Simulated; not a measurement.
GaN with Au replacing Ga: what each run costs

GaN with Au replacing Ga, neutral cell. Cell: 32 atoms, space group P3m1, a = 6.360 Å, b = 6.360 Å, c = 10.332 Å, α = 90.00°, β = 90.00°, γ = 120.00°.

All runs are DFT with the program on 1 thread of Intel Xeon Platinum 8259CL CPU @ 2.50GHz (Skylake/Cascade Lake) (x86_64; 40 cores open to the job, memory cap 3.0 GiB, no GPU), a shared host.

Task: Rank the runs by wall time, shortest first.
A. single point at relaxed positions, r2SCAN, 500 eV, 4×4×2 k-points, smearing 0.01 eV
B. single point, PBE, 420 eV, 4×4×2 k-points, smearing 0.01 eV
C. relaxation of the ions, PBE, 420 eV, 4×4×2 k-points, smearing 0.01 eV

Result: B (71 s, 0.99 GiB), A (2.5 min, 1.6 GiB), C (4.9 min, 1.1 GiB).
